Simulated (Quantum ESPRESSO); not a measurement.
# TiRh (Pm-3m) in Quantum ESPRESSO: reference runs

Aim: a first look at TiRh with PBEsol, on the cell as given and on a disturbed one.

Program: Quantum ESPRESSO 7.5. These are calculated values, not measurements. Logs are shortened: lines on timing, memory, paths and dates and some standing lists are left out, and cuts for length are marked.

### Step 1. The structure

It takes space group Pm-3m (No. 221, cubic). The conventional cell has a = 3.115 Å, b = 3.115 Å, c = 3.115 Å, α = 90.00°, β = 90.00°, γ = 90.00°. Around Rh (site symmetry m-3m) lie 8 Ti at 2.70 Å. Ti (site symmetry m-3m) has 8 Rh at 2.70 Å as nearest neighbours.

The cell comes from a database or a generator and needn't be the stable form of this composition.

### Step 2. Single point, PBEsol

Input file pw.in:

```
&CONTROL
  calculation = 'scf'
  prefix = 'pwscf'
  outdir = './tmp'
  pseudo_dir = './pseudo'
  tprnfor = .true.
  tstress = .true.
  disk_io = 'low'
/
&SYSTEM
  ibrav = 0
  nat = 2
  ntyp = 2
  ecutwfc = 45
  ecutrho = 360
  nbnd = 21
  occupations = 'smearing'
  smearing = 'fd'
  degauss = 0.00367493
/
&ELECTRONS
  conv_thr = 4d-10
  electron_maxstep = 120
  mixing_beta = 0.5
/
ATOMIC_SPECIES
Rh   102.9055 rh_pbesol_v1.4.uspp.F.UPF
Ti    47.8670 ti_pbesol_v1.4.uspp.F.UPF
CELL_PARAMETERS angstrom
   3.1152020000    0.0000000000    0.0000000000
   0.0000000000    3.1152020000    0.0000000000
   0.0000000000    0.0000000000    3.1152020000
ATOMIC_POSITIONS crystal
Rh     0.0000000000    0.0000000000    0.0000000000
Ti     0.5000000000    0.5000000000    0.5000000000
K_POINTS automatic
9 9 9 0 0 0
```

Input file pp_density.in:

```
&INPUTPP
  prefix = 'pwscf'
  outdir = './tmp'
  filplot = 'density.dat'
  plot_num = 0
/
&PLOT
  nfile = 1
  filepp(1) = 'density.dat'
  iflag = 3
  output_format = 6
  fileout = 'density.cube'
/
```

Input file pp_potential.in:

```
&INPUTPP
  prefix = 'pwscf'
  outdir = './tmp'
  filplot = 'potential.dat'
  plot_num = 11
/
&PLOT
  nfile = 1
  filepp(1) = 'potential.dat'
  iflag = 3
  output_format = 6
  fileout = 'potential.cube'
/
```

Potentials or basis: GBRV 1.5 PBEsol.

Run with:

```
$ OMP_NUM_THREADS=1 mpirun -n 2 pw.x -nk 2 -in pw.in > pw.out
$ OMP_NUM_THREADS=1 mpirun -n 1 pp.x -in pp_density.in > pp_density.out
$ OMP_NUM_THREADS=1 mpirun -n 1 pp.x -in pp_potential.in > pp_potential.out
```

pw.out:

```text
This program is part of the open-source Quantum ESPRESSO suite
     for quantum simulation of materials; please cite
         "P. Giannozzi et al., J. Phys.:Condens. Matter 21 395502 (2009);
         "P. Giannozzi et al., J. Phys.:Condens. Matter 29 465901 (2017);
         "P. Giannozzi et al., J. Chem. Phys. 152 154105 (2020);
     in publications or presentations arising from this work. More details at

     Message from routine setup:
     using ibrav=0 with symmetry is DISCOURAGED, use correct ibrav instead

     K-points division:     npool     =       2
     Subspace diagonalization in iterative solution of the eigenvalue problem:
     a serial algorithm will be used

     G-vector sticks info
     --------------------
     sticks:   dense  smooth     PW     G-vecs:    dense   smooth      PW
     Sum         989     497    149                23583     8385    1419

     Using Slab Decomposition

     bravais-lattice index     =            0
     lattice parameter (alat)  =       5.8869  a.u.
     unit-cell volume          =     204.0118 (a.u.)^3
     number of atoms/cell      =            2
     number of atomic types    =            2
     number of electrons       =        27.00
     number of Kohn-Sham states=           21
     kinetic-energy cutoff     =      45.0000  Ry
     charge density cutoff     =     360.0000  Ry
     scf convergence threshold =      4.0E-10
     mixing beta               =       0.5000
     number of iterations used =            8  plain     mixing
     Exchange-correlation= SLA  PW   PSX  PSC
                           (   1   4  10   8   0   0   0)

     celldm(1)=   5.886879  celldm(2)=   0.000000  celldm(3)=   0.000000
     celldm(4)=   0.000000  celldm(5)=   0.000000  celldm(6)=   0.000000

     crystal axes: (cart. coord. in units of alat)
               a(1) = (   1.000000   0.000000   0.000000 )
               a(2) = (   0.000000   1.000000   0.000000 )
               a(3) = (   0.000000   0.000000   1.000000 )

     reciprocal axes: (cart. coord. in units 2 pi/alat)
               b(1) = (  1.000000  0.000000  0.000000 )
               b(2) = (  0.000000  1.000000  0.000000 )
               b(3) = (  0.000000  0.000000  1.000000 )

     PseudoPot. # 1 for Rh read from file:
     rh_pbesol_v1.4.uspp.F.UPF
     Pseudo is Ultrasoft + core correction, Zval = 15.0
     Generated by new atomic code, or converted to UPF format
     Using radial grid of  969 points,  7 beta functions with:
                l(1) =   0
                l(2) =   0
                l(3) =   1
                l(4) =   1
                l(5) =   2
                l(6) =   2
                l(7) =   2
     Q(r) pseudized with  8 coefficients,  rinner =    1.200   1.200   1.200
                                                       1.200   1.200

     PseudoPot. # 2 for Ti read from file:
     ti_pbesol_v1.4.uspp.F.UPF
     Pseudo is Ultrasoft + core correction, Zval = 12.0
     Generated by new atomic code, or converted to UPF format
     Using radial grid of  851 points,  6 beta functions with:
                l(1) =   0
                l(2) =   0
                l(3) =   1
                l(4) =   1
                l(5) =   2
                l(6) =   2
     Q(r) pseudized with  6 coefficients,  rinner =    1.000   1.000   1.000
                                                       1.000   1.000

     atomic species   valence    mass     pseudopotential
     Rh               15.00   102.90550     Rh( 1.00)
     Ti               12.00    47.86700     Ti( 1.00)

     48 Sym. Ops., with inversion, found

   Cartesian axes

     site n.     atom                  positions (alat units)
         1        Rh     tau(   1) = (   0.0000000   0.0000000   0.0000000  )
         2        Ti     tau(   2) = (   0.5000000   0.5000000   0.5000000  )

     number of k points=    35  Fermi-Dirac smearing, width (Ry)=  0.0037
                       cart. coord. in units 2pi/alat
        k(    1) = (   0.0000000   0.0000000   0.0000000), wk =   0.0027435
        k(    2) = (   0.0000000   0.0000000   0.1111111), wk =   0.0164609
        k(    3) = (   0.0000000   0.0000000   0.2222222), wk =   0.0164609
        k(    4) = (   0.0000000   0.0000000   0.3333333), wk =   0.0164609
        k(    5) = (   0.0000000   0.0000000   0.4444444), wk =   0.0164609
        k(    6) = (   0.0000000   0.1111111   0.1111111), wk =   0.0329218
[... 27 lines left out ...]
        k(   34) = (   0.3333333   0.4444444   0.4444444), wk =   0.0658436
        k(   35) = (   0.4444444   0.4444444   0.4444444), wk =   0.0219479

     Dense  grid:    23583 G-vectors     FFT dimensions: (  36,  36,  36)

     Smooth grid:     8385 G-vectors     FFT dimensions: (  25,  25,  25)

     Check: negative core charge=   -0.000008

     Initial potential from superposition of free atoms

     starting charge      25.4999, renormalised to      27.0000

     negative rho (up, down):  5.775E-02 0.000E+00
     Starting wfcs are   22 randomized atomic wfcs

     Self-consistent Calculation

     iteration #  1     ecut=    45.00 Ry     beta= 0.50
     Davidson diagonalization with overlap
     ethr =  1.00E-02,  avg # of iterations =  2.5

     negative rho (up, down):  6.361E-02 0.000E+00

     total energy              =    -285.98985995 Ry
     estimated scf accuracy    <       7.90725461 Ry

     iteration #  2     ecut=    45.00 Ry     beta= 0.50
     Davidson diagonalization with overlap
     ethr =  1.00E-02,  avg # of iterations =  2.6

     negative rho (up, down):  6.120E-02 0.000E+00

     total energy              =    -290.19932197 Ry
     estimated scf accuracy    <      12.83320095 Ry

     iteration #  3     ecut=    45.00 Ry     beta= 0.50
     Davidson diagonalization with overlap
     ethr =  1.00E-02,  avg # of iterations =  2.1

     negative rho (up, down):  6.038E-02 0.000E+00

     total energy              =    -290.66580617 Ry
     estimated scf accuracy    <       2.67657075 Ry

     iteration #  4     ecut=    45.00 Ry     beta= 0.50
     Davidson diagonalization with overlap
     ethr =  9.91E-03,  avg # of iterations =  1.0

     negative rho (up, down):  5.780E-02 0.000E+00

     total energy              =    -290.12787336 Ry
     estimated scf accuracy    <       1.64401756 Ry

     iteration #  5     ecut=    45.00 Ry     beta= 0.50
     Davidson diagonalization with overlap
     ethr =  6.09E-03,  avg # of iterations =  1.5

     negative rho (up, down):  5.826E-02 0.000E+00

     total energy              =    -290.32374630 Ry
     estimated scf accuracy    <       0.67345479 Ry
[... 82 lines left out ...]
     iteration # 15     ecut=    45.00 Ry     beta= 0.50
     Davidson diagonalization with overlap
     ethr =  8.70E-08,  avg # of iterations =  1.2

     negative rho (up, down):  5.726E-02 0.000E+00

     total energy              =    -290.41134577 Ry
     estimated scf accuracy    <       0.00000026 Ry

     iteration # 16     ecut=    45.00 Ry     beta= 0.50
     Davidson diagonalization with overlap
     ethr =  9.50E-10,  avg # of iterations =  1.6

     negative rho (up, down):  5.726E-02 0.000E+00

     total energy              =    -290.41134579 Ry
     estimated scf accuracy    <       0.00000002 Ry

     iteration # 17     ecut=    45.00 Ry     beta= 0.50
     Davidson diagonalization with overlap
     ethr =  7.76E-11,  avg # of iterations =  1.7

     negative rho (up, down):  5.726E-02 0.000E+00

     total energy              =    -290.41134579 Ry
     estimated scf accuracy    <          8.5E-10 Ry

     iteration # 18     ecut=    45.00 Ry     beta= 0.50
     Davidson diagonalization with overlap
     ethr =  3.15E-12,  avg # of iterations =  2.7

     negative rho (up, down):  5.726E-02 0.000E+00

     End of self-consistent calculation

          k = 0.0000 0.0000 0.0000 (  1021 PWs)   bands (ev):

   -39.5982 -28.9688 -28.9688 -28.9688 -15.8397 -15.8397 -15.8397  10.2210
    12.6010  12.6010  15.4176  15.4176  15.4176  18.5211  18.5211  20.1888
    20.1888  20.1888  26.2483  26.2483  26.2483

          k = 0.0000 0.0000 0.1111 (  1025 PWs)   bands (ev):

   -39.5964 -28.9778 -28.9677 -28.9677 -15.8644 -15.8391 -15.8391  10.4604
    12.7060  12.7572  15.3784  15.3784  15.4803  18.3403  18.5858  19.8355
    19.8355  20.0912  25.3073  26.8872  26.8872

          k = 0.0000 0.0000 0.2222 (  1037 PWs)   bands (ev):

   -39.5918 -29.0005 -28.9649 -28.9649 -15.9266 -15.8375 -15.8375  11.1328
    13.0033  13.1718  15.2849  15.2849  15.6509  17.8533  18.7231  19.1135
    19.1135  19.8328  23.4156  28.4569  28.4569

          k = 0.0000 0.0000 0.3333 (  1048 PWs)   bands (ev):

   -39.5866 -29.0263 -28.9617 -28.9617 -15.9966 -15.8358 -15.8358  12.0704
    13.4241  13.6929  15.1893  15.1893  15.8720  17.2206  18.4584  18.4584
    18.7150  19.5132  21.6919  30.4888  30.4888

          k = 0.0000 0.0000 0.4444 (  1040 PWs)   bands (ev):

   -39.5832 -29.0430 -28.9596 -28.9596 -16.0419 -15.8347 -15.8347  12.8540
    13.7878  14.1052  15.1336  15.1336  16.0383  16.7208  18.0860  18.0860
    18.3354  19.2833  20.8686  32.6364  32.6364

          k = 0.0000 0.1111 0.1111 (  1033 PWs)   bands (ev):

   -39.5945 -28.9781 -28.9756 -28.9666 -15.8672 -15.8592 -15.8383  10.6906
    12.8246  12.8930  15.2553  15.3222  15.5970  18.3270  18.5340  19.4162
    19.4954  20.2047  25.6200  26.1623  27.4110

          k = 0.0000 0.1111 0.2222 (  1032 PWs)   bands (ev):

   -39.5898 -29.0002 -28.9743 -28.9639 -15.9246 -15.8597 -15.8362  11.3309
    13.1002  13.3037  15.1132  15.1959  15.7096  17.9792  18.6440  18.8509
    18.8587  20.0771  23.8293  27.3607  28.7903

          k = 0.0000 0.1111 0.3333 (  1040 PWs)   bands (ev):

   -39.5844 -29.0263 -28.9718 -28.9607 -15.9926 -15.8567 -15.8339  12.2044
    13.4708  13.7841  15.0204  15.1289  15.7278  17.4666  18.2112  18.5314
    18.8174  19.7608  21.9581  29.0225  30.6839
[... 133 lines left out ...]
          k = 0.2222 0.4444 0.4444 (  1032 PWs)   bands (ev):

   -39.5557 -29.0409 -29.0407 -28.9871 -15.9997 -15.9988 -15.8943  13.0287
    13.6913  13.9895  14.0185  16.3069  16.6387  17.5457  17.7736  19.2680
    20.0281  22.2977  22.8420  25.8795  27.0992

          k = 0.3333 0.3333 0.3333 (  1033 PWs)   bands (ev):

   -39.5579 -29.0204 -29.0196 -29.0196 -15.9628 -15.9628 -15.9590  13.5120
    13.9962  13.9962  14.8912  14.9687  14.9687  18.0380  18.0380  19.4844
    19.4844  21.6644  25.5497  25.5497  26.5662

          k = 0.3333 0.3333 0.4444 (  1029 PWs)   bands (ev):

   -39.5537 -29.0386 -29.0189 -29.0170 -16.0015 -15.9628 -15.9553  13.4101
    13.8819  13.9474  14.9259  14.9455  16.0852  17.5407  17.8636  19.4617
    19.8870  22.6985  23.9662  26.8762  27.1205

          k = 0.3333 0.4444 0.4444 (  1032 PWs)   bands (ev):

   -39.5495 -29.0367 -29.0366 -29.0154 -15.9996 -15.9993 -15.9581  13.4237
    13.8418  13.8498  14.7468  15.9921  16.1009  17.2642  17.5868  19.7056
    20.0436  23.6993  24.4837  25.8592  27.1571

          k = 0.4444 0.4444 0.4444 (  1052 PWs)   bands (ev):

   -39.5455 -29.0342 -29.0337 -29.0337 -16.0001 -16.0001 -15.9984  13.6547
    13.7652  13.7652  15.7557  15.7557  15.8501  17.1816  17.1816  20.0590
    20.0590  24.9228  26.0923  26.2100  26.2100

     the Fermi energy is    17.7705 ev

!    total energy              =    -290.41134579 Ry
     estimated scf accuracy    <          8.3E-11 Ry
     smearing contrib. (-TS)   =      -0.00213951 Ry
     internal energy E=F+TS    =    -290.40920628 Ry

     The total energy is F=E-TS. E is the sum of the following terms:
     one-electron contribution =     -65.77198083 Ry
     hartree contribution      =      49.89782565 Ry
     xc contribution           =     -47.64745766 Ry
     ewald contribution        =    -226.88759345 Ry

     convergence has been achieved in  18 iterations

     negative rho (up, down):  5.726E-02 0.000E+00

     Forces acting on atoms (cartesian axes, Ry/au):

     atom    1 type  1   force =     0.00000000    0.00000000    0.00000000
     atom    2 type  2   force =     0.00000000    0.00000000    0.00000000

     Total force =     0.000000     Total SCF correction =     0.000000

     Computing stress (Cartesian axis) and pressure

     negative rho (up, down):  5.726E-02 0.000E+00
          total   stress  (Ry/bohr**3)                   (kbar)     P=      -79.75
  -0.00054216   0.00000000   0.00000000          -79.75        0.00        0.00
   0.00000000  -0.00054216   0.00000000            0.00      -79.75        0.00
   0.00000000   0.00000000  -0.00054216            0.00        0.00      -79.75

=------------------------------------------------------------------------------=
   JOB DONE.
=------------------------------------------------------------------------------=
```

Wall time 16 s (2 MPI ranks of Arm Neoverse V1, shared host); peak memory 0.28 GiB.

Results:

```
Free energy            : -3951.2477 eV
Pressure               : -8.0 GPa
Band gap on the k mesh : none (metal or under the smearing width)
```

(Part 1 of 2 ends here.)
